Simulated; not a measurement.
# RbLaS2: energy and pressure over a range of volumes, part 2 of 3

Aim: scale the cell of RbLaS2 up and down at fixed shape and fractional positions, and get the equilibrium volume and bulk modulus with LAPW, PAW and all-electron datasets made for the crystal.

DFT PBE; a database cell (COD). «Crystal datasets» are all-electron PAW datasets made for this crystal. Earlier steps stand in the parts before.

### Step 5. Volume × 0.975, LAPW

input.yaml reads:

```yaml
crystal:
  lattice:
    - [2.129949771, 1.2297270736, 7.5790972993]
    - [-2.129949771, 1.2297270736, 7.5790972993]
    - [0.0, -2.4594541472, 7.5790972993]
  atoms:
    - { symbol: Rb, position: [0.0, 0.0, 0.0] }
    - { symbol: La, position: [0.5, 0.5, 0.5] }
    - { symbol: S, position: [0.2337, 0.2337, 0.2337] }
    - { symbol: S, position: [0.7663, 0.7663, 0.7663] }
kpoints:
  mp_grid: { grid: [7, 7, 7] }
scf:
  occupations: { method: fermi_dirac, width: 0.01 }
hamiltonian:
  xc: pbe
  pseudopotentials: { kind: all_electron, lapw: { basis_error: 0.0005 } }
output:
  forces: true
  stress: true
  eigenvalues: true
```

Command:

```
dft run input.yaml --threads 1 --pin off --max-ram 4096MiB --backend cpu --events-out ev --progress --plain --runs-dir out
```

Standard output, shortened:

```text
LAPW: plane waves up to 6.961 Å⁻¹, error target 5.0e-4 eV per atom; small_component_spin mean_spin; S in spheres of 1.340 Å, 14 of its electrons in bands, Dirac shells []; Rb in spheres of 1.554 Å, 27 of its electrons in bands, Dirac shells []; La in spheres of 1.554 Å, 29 of its [...]
Pseudopotentials: kind: all_electron
Pseudopotential: Rb, LAPW, valence charge 27, Koelling and Harmon's equation, gaussian nucleus
[...]
  atom   1  Rb    -0.00000000    -0.00000000     0.00000000
  atom   2  La    -0.00000000     0.00000000     0.00000000
  atom   3  S      0.00000000     0.00000000     0.02866902
  atom   4  S      0.00000000    -0.00000000    -0.02866902
[...]
--- Stress (GPa, compression-positive) ---
        2.056529       0.000000       0.000000
        0.000000       2.056529       0.000000
        0.000000       0.000000       1.654016
  P = ⅓ Tr σ = 1.9224 GPa (19.224 kbar)
--- Band table (eV; the first three rows and the last of 44) ---
[...]
```

It took 42 s on 1 thread of Intel Xeon at 2.70GHz, shared host; peak memory 0.56 GiB.

In short: pressure 1.92 GPa; gap on the k mesh 2.65 eV (an odd mesh misses the zone boundary); largest force 0.029 eV/Å.

### Step 6. Volume × 0.975, PAW

Edit input.yaml of step 5 so:

```diff
@@ -16,3 +16,3 @@
   xc: pbe
-  pseudopotentials: { kind: all_electron, lapw: { basis_error: 0.0005 } }
+  pseudopotentials: { kind: paw }
 output:
@@ -21 +21,2 @@
   eigenvalues: true
+  efg: { contact_densities: true }
```

Command:

```
dft run input.yaml --threads 1 --pin off --max-ram 4096MiB --backend cpu --events-out ev --progress --plain --runs-dir out
```

Standard output:

```text
basis.fft_grid_basis auto: the FFT boxes are laid along the combinations [[1, 0, -1], [0, 1, -1], [0, 0, 1]] of the cell's own vectors, 4.260, 4.260 and 7.968 Å long. The dense box has 30×30×54 points. Along the cell's own vectors, as sized, it would have 54×54×54, 3.24 times as many. Of the 12 symmetry operations that the crystal satisfies within crystal.symmetry.tolerance (time reversal apart; of a slab, those that keep its plane) the dense box along the cell's own vectors carries 12, and the one as laid loses 8 of those. basis.fft_grid_basis: typed keeps the cell's own vectors: state it where this run's energies or levels are differenced outside the engine with another run's, or held beside a run that keeps those vectors.
Rb, La: output.efg is read without spin–orbit coupling, which moves field gradients at and beside such atoms by some per cent and up to a factor of two; PAW files take it under magnetization.noncollinear and magnetization.spin_orbit
Engine: dft
Pseudopotentials: kind: paw
Pseudopotential: Rb, paw, valence charge 9, recommended cutoff 420 eV (normal)
Pseudopotential: La, paw, valence charge 11, recommended cutoff 420 eV (normal)
Pseudopotential: S, paw, valence charge 6, recommended cutoff 420 eV (normal)
Functional definition: PBE
  parameter kappa = 0.804
  parameter beta = 0.06672455060314922
  exchange = pbe_x(kappa = kappa, mu = beta*pi^2/3)
  correlation = pbe_c(beta = beta)
Crystal: 4 atoms, lattice volume = 119.110 Å³
Basis set: ecut = 420 eV, 2317 PW (Γ), FFT grids on a1−a3, a2−a3, a3, exchange–correlation on 60×60×108 points (8 copies of the dense FFT grid, shifted against one another)
Bands: 20, of which v1, the nominal top of the filled ones, is band 16 counted from 1 (15 counted from 0)
Symmetry: 12 space group operations
Space group: R-3m (ITA 166), of the structure as read, at distance tolerance 4.9e-5 Å
k-points: 44 of 343
Non-local potential: Rb, projectors of the file, l = 0: 3, l = 1: 2, l = 2: 2
Non-local potential: La, projectors of the file, l = 0: 3, l = 1: 2, l = 2: 2, l = 3: 3
Non-local potential: S, projectors of the file, l = 0: 2, l = 1: 2, l = 2: 2
PAW form: soft (Blöchl's): semilocal exchange-correlation on the pseudo side does not see the compensation charge
PAW one-centre angular grid: Rb, 110 points (default); XC on 64 Gauss nodes
PAW one-centre angular grid: La, 590 points (default); XC on 64 Gauss nodes
PAW one-centre angular grid: S, 110 points (default); XC on 64 Gauss nodes
Initial density: superposition of atomic densities (neutral atoms: chi_scale 0, normalization atom), corrected by the library's trained network
Initial wavefunctions: pseudopotential atomic-orbital guess
Functional: x = pbe(κ = 0.804, μ = 0.2195149727645171), c = pbe(β = 0.06672455060314922)
SCF iter   1: F=—  HF=-11329.168352 eV  |F-HF|=—  |Δ(HF+E_count)|=         —  Δρ=7.13e-4  dr2=5.42e-4  ethr=1.77e-3  ⟨swp⟩=7.0  Hψ=4341  notcnv=0
preconditioner: auto → Resta (q_TF=auto, 2.192 Å⁻¹)  ε∞=3.8  [insulator: Δε(μ)=2.638 eV  Ē_g=10.676 eV  σ=0.010 eV  W_gap=1.00  n_scr=22 (ndim 8)  ℏωp=18.0 eV  f_vac=0.028  D(μ)=0.00/eV (n_scr^D=0)  ε∞_Penn≈3.8]
SCF iter   2: F=—  HF=-11329.165587 eV  |F-HF|=—  |Δ(HF+E_count)|=   2.77e-3  Δρ=3.52e-4  dr2=9.94e-5  ethr=1.69e-6  ⟨swp⟩=3.5  Hψ=2709  notcnv=0
SCF iter   3: F=—  HF=-11329.165737 eV  |F-HF|=—  |Δ(HF+E_count)|=   1.51e-4  Δρ=9.85e-5  dr2=8.53e-6  ethr=3.11e-7  ⟨swp⟩=3.0  Hψ=1719  notcnv=0
SCF iter   4: F=—  HF=-11329.165751 eV  |F-HF|=—  |Δ(HF+E_count)|=   1.32e-5  Δρ=3.00e-5  dr2=1.50e-6  ethr=2.66e-8  ⟨swp⟩=2.8  Hψ=1538  notcnv=0
SCF iter   5: F=—  HF=-11329.165752 eV  |F-HF|=—  |Δ(HF+E_count)|=   1.31e-6  Δρ=1.40e-5  dr2=2.47e-7  ethr=4.68e-9  ⟨swp⟩=2.0  Hψ=1356  notcnv=0
SCF iter   6: F=-11329.165752 eV  HF=-11329.165752 eV  |F-HF|=1.90e-8  |Δ(HF+E_count)|=   1.42e-7  Δρ=3.31e-6  dr2=1.10e-8  ethr=3.13e-10  ⟨swp⟩=6.0  Hψ=4131  notcnv=0
SCF 1 converged in 6 iterations: F = -11329.165752 eV  dr2 = 1.10e-8
SCF converged after 6 iterations
Free energy (F): -11329.165752 eV
Harris-Foulkes:  -11329.165752 eV  (|F-HF|=1.90e-8)
Internal energy: -11329.165752 eV  (E = F + TS)
E sigma→0 (E₀):  -11329.165752 eV
Fermi energy:    6.811713 eV
--- Per-component energies (eV) ---
  E_band       = -133.652345
  E_kinetic    = 600.630585
  E_local      = -1196.864437  (includes V_loc(G=0)·N_el)
  E_nonlocal   = 326.590306
  E_hartree    = 354.950896
  E_xc         = -466.466756
  E_vxc        = -462.277690  (∫ρ·V_xc dr)
  E_paw        = -9235.984437  (= ΣΔE_a)
  E_vpaw       = -111.634095  (= ΣTr[D̂ρ^β])
  E_aug_tail   = 0.000002  (compensation charges beyond the density's cutoff)
  E_ewald      = -1712.021912
  E_smearing   = -0.000000  (= −TS)
  E_closure    = -0.000000  (closes the sum)
  Σ components = -11329.165752   (vs F -11329.165752, Δ=0.00e0)
--- Forces (eV/Å), atoms counted from 1 ---
  atom   1  Rb    -0.00000000     0.00000000     0.00000000
  atom   2  La    -0.00000000    -0.00000000     0.00000000
  atom   3  S      0.00000000    -0.00000000     0.02645426
  atom   4  S      0.00000000     0.00000000    -0.02645426
  max |Σ_I F_I| component: 3.47e-18 eV/Å
--- Stress (GPa, compression-positive) ---
        2.044954       0.000000       0.000000
        0.000000       2.044954       0.000000
        0.000000       0.000000       1.645892
  P = ⅓ Tr σ = 1.9119 GPa (19.119 kbar)
--- PAW observables at the nuclei: V_zz in 10²¹ V/m², potentials from the cell's mean, atoms counted from 1 ---
  atom   1  Rb V_zz =    -4.663456   η = 0.0000   by run symmetry: allowed
            electrostatic potential = -5306.825377 V   contact ρ = 361971.898779 e/Å³
  atom   2  La V_zz =    +6.282829   η = 0.0000   by run symmetry: allowed
            electrostatic potential = -9871.344672 V   contact ρ = 2247072.273314 e/Å³
  atom   3  S  V_zz =    +0.494107   η = 0.0000   by run symmetry: allowed
            electrostatic potential = -1634.478334 V   contact ρ = 19765.732267 e/Å³
  atom   4  S  V_zz =    +0.494107   η = 0.0000   by run symmetry: allowed
            electrostatic potential = -1634.478334 V   contact ρ = 19765.732267 e/Å³
--- Band table (eV; the first three rows and the last of 44) ---
  k-point 0: bands = ["-25.3330", "-19.8890", "-9.4182", "-8.9146", "-8.9146", "-5.1130", "-4.7628", "-3.8978", "-3.8978", "-3.4024", "3.3302", "4.0913", "4.0913", "5.2978", "5.4928", "5.4928", "9.2183", "9.3206", "9.3206", "9.4373"]
  k-point 1: bands = ["-25.3263", "-19.8838", "-9.3725", "-9.0635", "-8.9359", "-4.9817", "-4.7703", "-3.9222", "-3.9154", "-3.5075", "3.5498", "4.1014", "4.1805", "4.9852", "5.3452", "5.3780", "8.9071", "9.3106", "9.3825", "9.4479"]
  k-point 2: bands = ["-25.3112", "-19.8720", "-9.3809", "-9.2415", "-8.9830", "-4.9615", "-4.6394", "-3.9546", "-3.9265", "-3.6852", "3.8087", "4.0674", "4.3331", "4.5252", "5.2129", "5.3265", "8.6944", "9.2856", "9.2918", "9.4163"]
  k-point 43: bands = ["-25.3263", "-19.8839", "-9.3676", "-9.0644", "-8.9359", "-5.2061", "-4.4702", "-3.9153", "-3.8719", "-3.6396", "3.8014", "3.9064", "4.2072", "5.0262", "5.1524", "5.3261", "8.7642", "9.3176", "9.3454", "9.4576"]
```

It took 8.7 s on 1 thread of Intel Xeon at 2.70GHz, shared host; peak memory 0.52 GiB.

Read from it: pressure 1.91 GPa; gap on the k mesh 2.65 eV (an odd mesh misses the zone boundary); largest force 0.026 eV/Å; Vzz Rb1 -4.66 (η = 0.00), La2 6.28 (η = 0.00), S3 0.49 (η = 0.00) (10²¹ V/m²).

### Step 7. Volume × 1.025, LAPW

input.yaml reads:

```yaml
crystal:
  lattice:
    - [2.1657539333, 1.2503986164, 7.7065008812]
    - [-2.1657539333, 1.2503986164, 7.7065008812]
    - [0.0, -2.5007972328, 7.7065008812]
  atoms:
    - { symbol: Rb, position: [0.0, 0.0, 0.0] }
    - { symbol: La, position: [0.5, 0.5, 0.5] }
    - { symbol: S, position: [0.2337, 0.2337, 0.2337] }
    - { symbol: S, position: [0.7663, 0.7663, 0.7663] }
kpoints:
  mp_grid: { grid: [7, 7, 7] }
scf:
  occupations: { method: fermi_dirac, width: 0.01 }
hamiltonian:
  xc: pbe
  pseudopotentials: { kind: all_electron, lapw: { basis_error: 0.0005 } }
output:
  forces: true
  stress: true
  eigenvalues: true
```

Command:

```
dft run input.yaml --threads 1 --pin off --max-ram 4096MiB --backend cpu --events-out ev --progress --plain --runs-dir out
```

Standard output, shortened:

```text
LAPW: plane waves up to 6.852 Å⁻¹, error target 5.0e-4 eV per atom; small_component_spin mean_spin; S in spheres of 1.364 Å, 14 of its electrons in bands, Dirac shells []; Rb in spheres of 1.578 Å, 25 of its electrons in bands, Dirac shells []; La in spheres of 1.578 Å, 29 of its [...]
Pseudopotentials: kind: all_electron
Pseudopotential: Rb, LAPW, valence charge 25, Koelling and Harmon's equation, gaussian nucleus
[...]
  atom   1  Rb     0.00000000     0.00000000    -0.00000000
  atom   2  La    -0.00000000     0.00000000     0.00000000
  atom   3  S      0.00000000     0.00000000    -0.19757800
  atom   4  S      0.00000000    -0.00000000     0.19757800
[...]
--- Stress (GPa, compression-positive) ---
       -0.491423       0.000000       0.000000
        0.000000      -0.491423       0.000000
        0.000000       0.000000      -0.568215
  P = ⅓ Tr σ = -0.5170 GPa (-5.170 kbar)
--- Band table (eV; the first three rows and the last of 44) ---
[...]
```

It took 36 s on 1 thread of Intel Xeon at 2.70GHz, shared host; peak memory 0.56 GiB.

Result: pressure -0.52 GPa; gap on the k mesh 2.68 eV (an odd mesh misses the zone boundary); largest force 0.198 eV/Å.

### Step 8. Volume × 1.025, PAW

Edit input.yaml of step 7 so:

```diff
@@ -16,3 +16,3 @@
   xc: pbe
-  pseudopotentials: { kind: all_electron, lapw: { basis_error: 0.0005 } }
+  pseudopotentials: { kind: paw }
 output:
@@ -21 +21,6 @@
   eigenvalues: true
+  efg: { contact_densities: true }
+  write_density: true
+  write_potential: true
+  elf: true
+  volumetric_format: npy
```

Command:

```
dft run input.yaml --threads 1 --pin off --max-ram 4096MiB --backend cpu --events-out ev --progress --plain --runs-dir out
```

Standard output:

```text
basis.fft_grid_basis auto: the FFT boxes are laid along the combinations [[1, -1, 0], [0, 1, 0], [0, -1, 1]] of the cell's own vectors, 4.332, 8.102 and 4.332 Å long. The dense box has 30×60×30 points. Along the cell's own vectors, as sized, it would have 60×60×60, 4.00 times as many. Of the 12 symmetry operations that the crystal satisfies within crystal.symmetry.tolerance (time reversal apart; of a slab, those that keep its plane) the dense box along the cell's own vectors carries 12, and the one as laid loses 8 of those. basis.fft_grid_basis: typed keeps the cell's own vectors: state it where this run's energies or levels are differenced outside the engine with another run's, or held beside a run that keeps those vectors. Those combinations have planes normal to reciprocal vector 3, as the cell's own vectors have. Each planar average written beside output.write_density, output.write_potential has a row for each plane of the box: 30. The volumetric files lie along those combinations, not along the cell's own vectors: a cube or XSF file states them, and fields.json those of NumPy files.
Rb, La: output.efg is read without spin–orbit coupling, which moves field gradients at and beside such atoms by some per cent and up to a factor of two; PAW files take it under magnetization.noncollinear and magnetization.spin_orbit
Engine: dft
Pseudopotentials: kind: paw
Pseudopotential: Rb, paw, valence charge 9, recommended cutoff 420 eV (normal)
Pseudopotential: La, paw, valence charge 11, recommended cutoff 420 eV (normal)
Pseudopotential: S, paw, valence charge 6, recommended cutoff 420 eV (normal)
Functional definition: PBE
  parameter kappa = 0.804
  parameter beta = 0.06672455060314922
  exchange = pbe_x(kappa = kappa, mu = beta*pi^2/3)
  correlation = pbe_c(beta = beta)
Crystal: 4 atoms, lattice volume = 125.218 Å³
Basis set: ecut = 420 eV, 2467 PW (Γ), FFT grids on a1−a2, a2, −a2+a3, exchange–correlation on 60×120×60 points (8 copies of the dense FFT grid, shifted against one another)
Bands: 20, of which v1, the nominal top of the filled ones, is band 16 counted from 1 (15 counted from 0)
Symmetry: 12 space group operations
Space group: R-3m (ITA 166), of the structure as read, at distance tolerance 5.0e-5 Å
k-points: 44 of 343
Non-local potential: Rb, projectors of the file, l = 0: 3, l = 1: 2, l = 2: 2
Non-local potential: La, projectors of the file, l = 0: 3, l = 1: 2, l = 2: 2, l = 3: 3
Non-local potential: S, projectors of the file, l = 0: 2, l = 1: 2, l = 2: 2
PAW form: soft (Blöchl's): semilocal exchange-correlation on the pseudo side does not see the compensation charge
PAW one-centre angular grid: Rb, 110 points (default); XC on 64 Gauss nodes
PAW one-centre angular grid: La, 590 points (default); XC on 64 Gauss nodes
PAW one-centre angular grid: S, 110 points (default); XC on 64 Gauss nodes
Initial density: superposition of atomic densities (neutral atoms: chi_scale 0, normalization atom), corrected by the library's trained network
Initial wavefunctions: pseudopotential atomic-orbital guess
Functional: x = pbe(κ = 0.804, μ = 0.2195149727645171), c = pbe(β = 0.06672455060314922)
SCF iter   1: F=—  HF=-11329.192349 eV  |F-HF|=—  |Δ(HF+E_count)|=         —  Δρ=6.50e-4  dr2=4.39e-4  ethr=1.77e-3  ⟨swp⟩=6.7  Hψ=4187  notcnv=0
preconditioner: auto → Resta (q_TF=auto, 2.173 Å⁻¹)  ε∞=3.8  [insulator: Δε(μ)=2.668 eV  Ē_g=10.541 eV  σ=0.010 eV  W_gap=1.00  n_scr=28 (ndim 8)  ℏωp=17.6 eV  f_vac=0.034  D(μ)=0.00/eV (n_scr^D=0)  ε∞_Penn≈3.8]
SCF iter   2: F=—  HF=-11329.190057 eV  |F-HF|=—  |Δ(HF+E_count)|=   2.29e-3  Δρ=3.31e-4  dr2=9.54e-5  ethr=1.37e-6  ⟨swp⟩=3.6  Hψ=2743  notcnv=0
SCF iter   3: F=—  HF=-11329.190130 eV  |F-HF|=—  |Δ(HF+E_count)|=   7.37e-5  Δρ=8.54e-5  dr2=6.82e-6  ethr=2.98e-7  ⟨swp⟩=2.4  Hψ=1634  notcnv=0
SCF iter   4: F=—  HF=-11329.190137 eV  |F-HF|=—  |Δ(HF+E_count)|=   7.00e-6  Δρ=3.17e-5  dr2=1.59e-6  ethr=2.13e-8  ⟨swp⟩=2.7  Hψ=1543  notcnv=0
SCF iter   5: F=—  HF=-11329.190138 eV  |F-HF|=—  |Δ(HF+E_count)|=   1.03e-6  Δρ=1.57e-5  dr2=3.20e-7  ethr=4.98e-9  ⟨swp⟩=3.0  Hψ=1488  notcnv=0
SCF iter   6: F=-11329.190139 eV  HF=-11329.190139 eV  |F-HF|=1.60e-8  |Δ(HF+E_count)|=   8.81e-8  Δρ=3.99e-6  dr2=1.76e-8  ethr=3.13e-10  ⟨swp⟩=10.2  Hψ=6952  notcnv=0
SCF 1 converged in 6 iterations: F = -11329.190139 eV  dr2 = 1.76e-8
SCF converged after 6 iterations
Free energy (F): -11329.190139 eV
Harris-Foulkes:  -11329.190139 eV  (|F-HF|=1.60e-8)
Internal energy: -11329.190139 eV  (E = F + TS)
E sigma→0 (E₀):  -11329.190139 eV
Fermi energy:    6.355542 eV
--- Per-component energies (eV) ---
  E_band       = -149.984952
  E_kinetic    = 597.549912
  E_local      = -1234.792371  (includes V_loc(G=0)·N_el)
  E_nonlocal   = 326.326660
  E_hartree    = 366.582556
  E_xc         = -465.260397
  E_vxc        = -460.654961  (∫ρ·V_xc dr)
  E_paw        = -9235.877671  (= ΣΔE_a)
  E_vpaw       = -111.580746  (= ΣTr[D̂ρ^β])
  E_aug_tail   = 0.000002  (compensation charges beyond the density's cutoff)
  E_ewald      = -1683.718830
  E_smearing   = -0.000000  (= −TS)
  E_closure    = 0.000000  (closes the sum)
  Σ components = -11329.190139   (vs F -11329.190139, Δ=0.00e0)
--- Forces (eV/Å), atoms counted from 1 ---
  atom   1  Rb     0.00000000     0.00000000    -0.00000000
  atom   2  La     0.00000000     0.00000000    -0.00000000
  atom   3  S      0.00000000    -0.00000000    -0.19962724
  atom   4  S      0.00000000     0.00000000     0.19962724
  max |Σ_I F_I| component: 1.97e-31 eV/Å
--- Stress (GPa, compression-positive) ---
       -0.501576       0.000000       0.000000
        0.000000      -0.501576       0.000000
        0.000000       0.000000      -0.575667
  P = ⅓ Tr σ = -0.5263 GPa (-5.263 kbar)
--- PAW observables at the nuclei: V_zz in 10²¹ V/m², potentials from the cell's mean, atoms counted from 1 ---
  atom   1  Rb V_zz =    -4.364757   η = 0.0000   by run symmetry: allowed
            electrostatic potential = -5306.152113 V   contact ρ = 361971.455148 e/Å³
  atom   2  La V_zz =    +6.061292   η = 0.0000   by run symmetry: allowed
            electrostatic potential = -9870.469659 V   contact ρ = 2247071.156613 e/Å³
  atom   3  S  V_zz =    +0.378756   η = 0.0000   by run symmetry: allowed
            electrostatic potential = -1633.857234 V   contact ρ = 19765.885468 e/Å³
  atom   4  S  V_zz =    +0.378756   η = 0.0000   by run symmetry: allowed
            electrostatic potential = -1633.857234 V   contact ρ = 19765.885468 e/Å³
--- Band table (eV; the first three rows and the last of 44) ---
  k-point 0: bands = ["-26.0149", "-20.4449", "-9.9929", "-9.5789", "-9.5789", "-5.4952", "-5.2287", "-4.4654", "-4.4654", "-4.0004", "2.9809", "3.7226", "3.7226", "4.8471", "5.0216", "5.0216", "8.5447", "8.7278", "8.7278", "8.7947"]
  k-point 1: bands = ["-26.0098", "-20.4408", "-9.9571", "-9.6954", "-9.5962", "-5.3925", "-5.2279", "-4.4820", "-4.4804", "-4.0904", "3.1836", "3.7137", "3.8022", "4.5419", "4.8937", "4.9131", "8.3453", "8.6699", "8.6896", "8.7550"]
  k-point 2: bands = ["-25.9982", "-20.4314", "-9.9519", "-9.8535", "-9.6348", "-5.3749", "-5.1071", "-4.5138", "-4.4773", "-4.2488", "3.4241", "3.6748", "3.9402", "4.0866", "4.7497", "4.8640", "8.1726", "8.6147", "8.6328", "8.7287"]
  k-point 43: bands = ["-26.0098", "-20.4408", "-9.9540", "-9.6959", "-9.5962", "-5.5982", "-4.9537", "-4.4804", "-4.4344", "-4.2110", "3.4250", "3.5283", "3.8275", "4.5872", "4.6988", "4.8660", "8.2324", "8.6664", "8.6738", "8.7671"]
```

It took 11 s on 1 thread of Intel Xeon at 2.70GHz, shared host; peak memory 0.55 GiB.

Read from it: pressure -0.53 GPa; gap on the k mesh 2.68 eV (an odd mesh misses the zone boundary); largest force 0.200 eV/Å; Vzz Rb1 -4.36 (η = 0.00), La2 6.06 (η = 0.00), S3 0.38 (η = 0.00) (10²¹ V/m²).

### Step 9. Volume × 1.05, LAPW

input.yaml reads:

```yaml
crystal:
  lattice:
    - [2.1832204451, 1.2604829117, 7.7686527659]
    - [-2.1832204451, 1.2604829117, 7.7686527659]
    - [0.0, -2.5209658234, 7.7686527659]
  atoms:
    - { symbol: Rb, position: [0.0, 0.0, 0.0] }
    - { symbol: La, position: [0.5, 0.5, 0.5] }
    - { symbol: S, position: [0.2337, 0.2337, 0.2337] }
    - { symbol: S, position: [0.7663, 0.7663, 0.7663] }
kpoints:
  mp_grid: { grid: [7, 7, 7] }
scf:
  occupations: { method: fermi_dirac, width: 0.01 }
hamiltonian:
  xc: pbe
  pseudopotentials: { kind: all_electron, lapw: { basis_error: 0.0005 } }
output:
  forces: true
  stress: true
  eigenvalues: true
```

Command:

```
dft run input.yaml --threads 1 --pin off --max-ram 4096MiB --backend cpu --events-out ev --progress --plain --runs-dir out
```

Standard output, shortened:

```text
LAPW: plane waves up to 6.800 Å⁻¹, error target 5.0e-4 eV per atom; small_component_spin mean_spin; S in spheres of 1.376 Å, 14 of its electrons in bands, Dirac shells []; Rb in spheres of 1.590 Å, 25 of its electrons in bands, Dirac shells []; La in spheres of 1.590 Å, 29 of its [...]
Pseudopotentials: kind: all_electron
Pseudopotential: Rb, LAPW, valence charge 25, Koelling and Harmon's equation, gaussian nucleus
[...]
  atom   1  Rb     0.00000000    -0.00000000     0.00000000
  atom   2  La    -0.00000000     0.00000000    -0.00000000
  atom   3  S     -0.00000000    -0.00000000    -0.29691446
  atom   4  S      0.00000000     0.00000000     0.29691446
[...]
--- Stress (GPa, compression-positive) ---
       -1.537439       0.000000      -0.000000
        0.000000      -1.537439       0.000000
       -0.000000       0.000000      -1.476925
  P = ⅓ Tr σ = -1.5173 GPa (-15.173 kbar)
--- Band table (eV; the first three rows and the last of 44) ---
[...]
```

Run time: 36 s. Hardware: 1 thread of Intel Xeon at 2.70GHz, shared host; peak memory 0.56 GiB.

This run gives: pressure -1.52 GPa; gap on the k mesh 2.69 eV (an odd mesh misses the zone boundary); largest force 0.297 eV/Å.

(Part 2 of 3 ends here.)
